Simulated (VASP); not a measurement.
# GaSb (F-43m) in VASP: notebook

Runs on GaSb. Level: PBE+D3(BJ). Tasks: single point.

Everything below comes from runs of VASP 6.6.1. Logs are shortened: lines on timing, memory, paths and dates and some standing lists are left out, and cuts for length are marked.

**What was measured.**

From a printed reference work, data compilation, for a bulk crystal of GaSb at 4.2 K: band gap 0.811 eV (direct).

The results are compared with them further down.

## (1) The cell of the first run

The structure is cubic, space group F-43m (No. 216). The conventional cell has a = 6.118 Å, b = 6.118 Å, c = 6.118 Å, α = 90.00°, β = 90.00°, γ = 90.00°. Within 3.5 Å of Ga (site symmetry -43m) lie 4 Sb at 2.65 Å. Within 3.5 Å of Sb (site symmetry -43m) lie 4 Ga at 2.65 Å.

## (2) Single point, PBE+D3(BJ)

Contents of INCAR:

```
SYSTEM = GaSb
PREC = Accurate ; ENCUT = 500
EDIFF = 1E-6 ; ISMEAR = 0
SIGMA = 0.05 ; LREAL = .False.
LASPH = .True. ; NELM = 120
ALGO = Normal ; ISIF = 2
LWAVE = .False. ; LCHARG = .False.
GGA = PE ; IVDW = 12
NBANDS = 16 ; GGA_COMPAT = .False.
```

Contents of KPOINTS:

```
regular mesh
0
Gamma
  6 6 6
  0 0 0
```

Contents of POSCAR:

```
GaSb
1.0
    0.0000000000      3.0590005565      3.0590005565
    3.0590005565      0.0000000000      3.0590005565
    3.0590005565      3.0590005565      0.0000000000
Ga Sb
1 1
Direct
    0.0000000000      0.0000000000      0.0000000000
    0.7500000000      0.7500000000      0.7500000000
```

Potentials or basis: VASP PAW PBE potentials, release 64 (Ga_d, Sb).

Launch:

```sh
cat potpaw_PBE.64/Ga_d/POTCAR potpaw_PBE.64/Sb/POTCAR > POTCAR
mpirun -np 1 vasp_std > vasp.out
```

OUTCAR:

```text
SYSTEM = GaSb
   PREC = Accurate
   ENCUT = 500
   EDIFF = 1E-6
   ISMEAR = 0
   LREAL = .False.
   LASPH = .True.
   NELM = 120
   ISIF = 2
   GGA = PE
   IVDW = 12
 IVDW          = 12

 ion  position               nearest neighbor table
   1  0.000  0.000  0.000-   2 2.65   2 2.65   2 2.65   2 2.65
   2  0.750  0.750  0.750-   1 2.65   1 2.65   1 2.65   1 2.65

  LATTYP: Found a face centered cubic cell.
 ALAT       =     6.1180011130

  Lattice vectors:

 A1 = (   0.0000000000,   3.0590005565,   3.0590005565)
 A2 = (   3.0590005565,   0.0000000000,   3.0590005565)
 A3 = (   3.0590005565,   3.0590005565,   0.0000000000)

Analysis of symmetry for initial positions (statically):
=====================================================================
 Subroutine PRICEL returns:
 Original cell was already a primitive cell.

 Routine SETGRP: Setting up the symmetry group for a
 face centered cubic supercell.

 Subroutine GETGRP returns: Found 24 space group operations
 (whereof 24 operations were pure point group operations)
 out of a pool of 48 trial point group operations.

The static configuration has the point symmetry T_d .

Analysis of symmetry for dynamics (positions and initial velocities):
=====================================================================
 Subroutine PRICEL returns:
 Original cell was already a primitive cell.

 Routine SETGRP: Setting up the symmetry group for a
 face centered cubic supercell.

 Subroutine GETGRP returns: Found 24 space group operations
 (whereof 24 operations were pure point group operations)
 out of a pool of 48 trial point group operations.

The dynamic configuration has the point symmetry T_d .

 Subroutine INISYM returns: Found 24 space group operations
 (whereof 24 operations are pure point group operations),
 and found     1 'primitive' translations

----------------------------------------------------------------------------------------

                                     Primitive cell

  volume of cell :      57.2491

  direct lattice vectors                    reciprocal lattice vectors
     0.000000000  3.059000557  3.059000557    -0.163452079  0.163452079  0.163452079
     3.059000557  0.000000000  3.059000557     0.163452079 -0.163452079  0.163452079
     3.059000557  3.059000557  0.000000000     0.163452079  0.163452079 -0.163452079

  length of vectors
     4.326080074  4.326080074  4.326080074     0.283107305  0.283107305  0.283107305

  position of ions in fractional coordinates (direct lattice)
     0.000000000  0.000000000  0.000000000
     0.750000000  0.750000000  0.750000000

  ion indices of the primitive-cell ions
   primitive index   ion index
                 1           1
                 2           2

----------------------------------------------------------------------------------------

 KPOINTS: regular mesh

Automatic generation of k-mesh.
 Grid dimensions read from file:
 generate k-points for:    6    6    6

 Generating k-lattice:

  Cartesian coordinates                     Fractional coordinates (reciprocal lattice)
    -0.027242013  0.027242013  0.027242013     0.166666667  0.000000000  0.000000000
     0.027242013 -0.027242013  0.027242013     0.000000000  0.166666667  0.000000000
     0.027242013  0.027242013 -0.027242013     0.000000000  0.000000000  0.166666667

  Length of vectors
     0.047184551  0.047184551  0.047184551

  Shift w.r.t. Gamma in fractional coordinates (k-lattice)
     0.000000000  0.000000000  0.000000000

 Subroutine IBZKPT returns following result:
 ===========================================

 Found     16 irreducible k-points:

 Following reciprocal coordinates:
            Coordinates               Weight
  0.000000  0.000000  0.000000      1.000000
  0.166667  0.000000  0.000000      8.000000
  0.333333  0.000000  0.000000      8.000000
  0.500000  0.000000  0.000000      4.000000
  0.166667  0.166667  0.000000      6.000000
  0.333333  0.166667  0.000000     24.000000
[... 8 lines left out ...]
 -0.333333  0.333333  0.166667     24.000000
 -0.333333  0.500000  0.166667     12.000000
   k-points           NKPTS =     16   k-points in BZ     NKDIM =     16   number of bands    NBANDS=     16
   number of dos      NEDOS =    301   number of ions     NIONS =      2
   total plane-waves  NPLWV =  32768
   dimension x,y,z NGX =    32 NGY =   32 NGZ =   32
   dimension x,y,z NGXF=    64 NGYF=   64 NGZF=   64
   ions per type =               1   1
   NGX,Y,Z   is equivalent  to a cutoff of  12.30, 12.30, 12.30 a.u.
   NGXF,Y,Z  is equivalent  to a cutoff of  24.59, 24.59, 24.59 a.u.
 SYSTEM =  GaSb
   PREC   = accura    normal or accurate (medium, high low for compatibility)
   ISTART =      0    job   : 0-new  1-cont  2-samecut
   ICHARG =      2    charge: 1-file 2-atom 10-const
   ISPIN  =      1    spin polarized calculation?
   LNONCOLLINEAR =      F non collinear calculations
   LSORBIT =      F    spin-orbit coupling
   LASPH  =      T    aspherical Exc in radial PAW
   ENCUT  =  500.0 eV  36.75 Ry    6.06 a.u.   7.89  7.89  7.89*2*pi/ulx,y,z
   NELM   =    120;   NELMIN=  2; NELMDL= -5     # of ELM steps
   EDIFF  = 0.1E-05   stopping-criterion for ELM
   LREAL  =      F    real-space projection
   EDIFFG = 0.1E-04   stopping-criterion for IOM
   NSW    =      0    number of steps for IOM
   IBRION =     -1    ionic relax: 0-MD 1-quasi-New 2-CG
   NFREE  =      0    steps in history (QN), initial steepest desc. (CG)
   ISIF   =      2    stress and relaxation
   ISYM   =      2    0-nonsym 1-usesym 2-fastsym
   POTIM  = 0.5000    time-step for ionic-motion
   TEBEG  =    0.0;   TEEND  =   0.0 temperature during run
   PSTRESS=    0.0 pullay stress
   NELECT =      18.0000    total number of electrons
   NUPDOWN=      -1.0000    fix difference up-down
   EMIN   =  10.00;   EMAX   =-10.00  energy-range for DOS
   EFERMI =   0.00;   METHOD = LEGACY
   ISMEAR =     0;   SIGMA  =   0.05  broadening in eV -4-tet -1-fermi 0-gaus
   EFERMI_NEDOS =   21; number of points for ismear=-14 and -15
   IALGO  =     38    algorithm
   IMIX   =      4    mixing-type and parameters
     AMIX     =   0.40;   BMIX     =  1.00
     AMIX_MAG =   1.60;   BMIX_MAG =  1.00
  volume/ion in A,a.u.               =      28.62       193.17
  Fermi-wavevector in a.u.,A,eV,Ry     =   1.113207  2.103657 16.860760  1.239231
  Thomas-Fermi vector in A             =   2.249790
   LORBIT       =      0    0 simple, 1 ext, 2 COOP (PROOUT), +10 PAW based schemes
   GGA     = PE    functional components
   LHFCALC =     F    Hartree Fock is set to
   AEXX    =    0.0000 exact exchange contribution
   IVDW    =    12    specifies the selected vdW correction
   LEPSILON=     F    determine dielectric tensor
   LRPA    =     F    only Hartree local field effects (RPA)
 non-spin polarized calculation
 Gauss-broadening in eV      SIGMA  =   0.05
  energy-cutoff  :      500.00
  volume of cell :       57.25
 maximum number of plane-waves:      1464
   NGX = 15   NGY = 15   NGZ = 15

 number of electron      17.9999986 magnetization

 Free energy of the ion-electron system (eV)
  ---------------------------------------------------
  ext. energy  EPLUGINS =         0.00000000
  ---------------------------------------------------
  free energy    TOTEN  =        -7.32116398 eV

  energy without entropy =       -7.32078949  energy(sigma->0) =       -7.32097673

 E-fermi :   4.9123     XC(G=0):  -9.0837

 val. band max:        4.8778651115   @ k =   0.0000   0.0000   0.0000
 cond. band min:       4.9127008116   @ k =   0.0000   0.0000   0.0000
 fundamental gap:      0.0348357001
 Fermi energy:         4.9122885452

 k-point     1 :       0.0000    0.0000    0.0000
  band No.  band energies     occupation
      1     -10.1646      2.00000
      2     -10.1646      2.00000
      3     -10.1646      2.00000
      4     -10.1151      2.00000
      5     -10.1151      2.00000
      6      -6.5987      2.00000
[... 8 lines left out ...]
     15      13.4661      0.00000
     16      13.4661      0.00000

 k-point     2 :       0.1667    0.0000    0.0000
  band No.  band energies     occupation
      1     -10.1716      2.00000
      2     -10.1615      2.00000
      3     -10.1615      2.00000
      4     -10.1154      2.00000
      5     -10.1154      2.00000
      6      -6.3168      2.00000
[... 8 lines left out ...]
     15      12.4790      0.00000
     16      12.4790      0.00000

 k-point     3 :       0.3333    0.0000    0.0000
  band No.  band energies     occupation
      1     -10.1853      2.00000
      2     -10.1561      2.00000
      3     -10.1561      2.00000
      4     -10.1153      2.00000
      5     -10.1153      2.00000
      6      -5.5652      2.00000
[... 8 lines left out ...]
     15      12.9806      0.00000
     16      12.9806      0.00000

 k-point     4 :       0.5000    0.0000    0.0000
  band No.  band energies     occupation
      1     -10.1921      2.00000
      2     -10.1539      2.00000
      3     -10.1539      2.00000
      4     -10.1148      2.00000
      5     -10.1148      2.00000
      6      -4.9734      2.00000
[... 8 lines left out ...]
     15      14.7686      0.00000
     16      14.7686      0.00000

 k-point     5 :       0.1667    0.1667    0.0000
  band No.  band energies     occupation
      1     -10.1770      2.00000
      2     -10.1586      2.00000
      3     -10.1586      2.00000
      4     -10.1175      2.00000
      5     -10.1140      2.00000
      6      -6.2205      2.00000
[... 8 lines left out ...]
     15      12.4406      0.00000
     16      13.8219      0.00000

 k-point     6 :       0.3333    0.1667    0.0000
  band No.  band energies     occupation
      1     -10.1882      2.00000
      2     -10.1539      2.00000
      3     -10.1528      2.00000
      4     -10.1191      2.00000
      5     -10.1135      2.00000
      6      -5.6080      2.00000
[... 8 lines left out ...]
     15      13.5837      0.00000
     16      14.0451      0.00000

 k-point     7 :       0.5000    0.1667    0.0000
  band No.  band energies     occupation
      1     -10.1951      2.00000
      2     -10.1516      2.00000
      3     -10.1501      2.00000
      4     -10.1178      2.00000
      5     -10.1141      2.00000
      6      -4.8386      2.00000
[... 8 lines left out ...]
     15      14.6622      0.00000
     16      14.8152      0.00000

 k-point     8 :      -0.3333    0.1667    0.0000
  band No.  band energies     occupation
      1     -10.1922      2.00000
      2     -10.1524      2.00000
      3     -10.1523      2.00000
      4     -10.1162      2.00000
      5     -10.1157      2.00000
      6      -5.0652      2.00000
[... 8 lines left out ...]
     15      13.1152      0.00000
     16      14.6538      0.00000

 k-point     9 :      -0.1667    0.1667    0.0000
  band No.  band energies     occupation
      1     -10.1814      2.00000
      2     -10.1581      2.00000
      3     -10.1560      2.00000
      4     -10.1168      2.00000
      5     -10.1148      2.00000
      6      -5.8687      2.00000
[... 8 lines left out ...]
     15      13.2228      0.00000
     16      13.3664      0.00000

 k-point    10 :       0.3333    0.3333    0.0000
  band No.  band energies     occupation
      1     -10.1992      2.00000
      2     -10.1463      2.00000
      3     -10.1463      2.00000
      4     -10.1236      2.00000
      5     -10.1120      2.00000
      6      -5.1632      2.00000
[... 8 lines left out ...]
     15      14.8900      0.00000
     16      15.4934      0.00000

 k-point    11 :       0.5000    0.3333    0.0000
  band No.  band energies     occupation
      1     -10.2041      2.00000
      2     -10.1445      2.00000
      3     -10.1431      2.00000
      4     -10.1238      2.00000
      5     -10.1123      2.00000
      6      -4.4536      2.00000
[... 8 lines left out ...]
     15      15.1849      0.00000
     16      15.6650      0.00000

 k-point    12 :      -0.3333    0.3333    0.0000
  band No.  band energies     occupation
      1     -10.2000      2.00000
      2     -10.1480      2.00000
      3     -10.1458      2.00000
      4     -10.1198      2.00000
      5     -10.1148      2.00000
      6      -4.3925      2.00000
[... 8 lines left out ...]
     15      12.9675      0.00000
     16      16.8860      0.00000

 k-point    13 :       0.5000    0.5000    0.0000
  band No.  band energies     occupation
      1     -10.2094      2.00000
      2     -10.1400      2.00000
      3     -10.1400      2.00000
      4     -10.1270      2.00000
      5     -10.1109      2.00000
      6      -4.1419      2.00000
[... 8 lines left out ...]
     15      15.6963      0.00000
     16      16.1723      0.00000

 k-point    14 :       0.5000    0.3333    0.1667
  band No.  band energies     occupation
      1     -10.1968      2.00000
      2     -10.1501      2.00000
      3     -10.1472      2.00000
      4     -10.1204      2.00000
      5     -10.1136      2.00000
      6      -4.9211      2.00000
[... 8 lines left out ...]
     15      13.9126      0.00000
     16      15.8705      0.00000

 k-point    15 :      -0.3333    0.3333    0.1667
  band No.  band energies     occupation
      1     -10.1999      2.00000
      2     -10.1494      2.00000
      3     -10.1447      2.00000
      4     -10.1197      2.00000
      5     -10.1148      2.00000
      6      -4.3912      2.00000
[... 8 lines left out ...]
     15      15.3127      0.00000
     16      15.5446      0.00000

 k-point    16 :      -0.3333    0.5000    0.1667
  band No.  band energies     occupation
      1     -10.2046      2.00000
      2     -10.1458      2.00000
      3     -10.1414      2.00000
      4     -10.1229      2.00000
      5     -10.1133      2.00000
      6      -4.1086      2.00000
[... 8 lines left out ...]
     15      14.9062      0.00000
     16      16.2392      0.00000

------------------------ aborting loop because EDIFF is reached ----------------------------------------

 Edisp (eV)   -0.66498

 E8    (eV) :    -0.3119

  FORCE on cell =-STRESS in cart. coord.  units (eV):
  Direction    XX          YY          ZZ          XY          YZ          ZX
  --------------------------------------------------------------------------------------
  -------------------------------------------------------------------------------------
  Total       0.13589     0.13589     0.13589     0.00000    -0.00000     0.00000
  in kB       3.80315     3.80315     3.80315     0.00000    -0.00000     0.00000
  external pressure =        3.80 kB  Pullay stress =        0.00 kB

 VOLUME and BASIS-vectors are now :
 -----------------------------------------------------------------------------
  energy-cutoff  :      500.00
  volume of cell :       57.25
      direct lattice vectors                 reciprocal lattice vectors
     0.000000000  3.059000557  3.059000557    -0.163452079  0.163452079  0.163452079
     3.059000557  0.000000000  3.059000557     0.163452079 -0.163452079  0.163452079
     3.059000557  3.059000557  0.000000000     0.163452079  0.163452079 -0.163452079

 POSITION                                       TOTAL-FORCE (eV/Angst)
 -----------------------------------------------------------------------------------
      0.00000      0.00000      0.00000         0.000000     -0.000000      0.000000
      4.58850      4.58850      4.58850        -0.000000      0.000000     -0.000000
 -----------------------------------------------------------------------------------
    total drift:                               -0.000000     -0.000000     -0.000000

  FREE ENERGIE OF THE ION-ELECTRON SYSTEM (eV)
  ---------------------------------------------------
  free  energy   TOTEN  =        -7.9861479107 eV

  energy  without entropy=       -7.9857734213  energy(sigma->0) =       -7.98596067
```

Wall time 23 s (1 thread of Intel Xeon 8259CL, shared host); peak memory 0.18 GiB.

What came out:

```yaml
Free_energy: -7.9861 eV
Pressure: 0.4 GPa
Band_gap_on_the_k_mesh: 0.03 eV, direct
Dispersion_energy_per_atom: -0.332 eV
```

Caveat: spin-orbit coupling is left out, which moves the levels of the heavy elements.

[end of part 1 of 2]
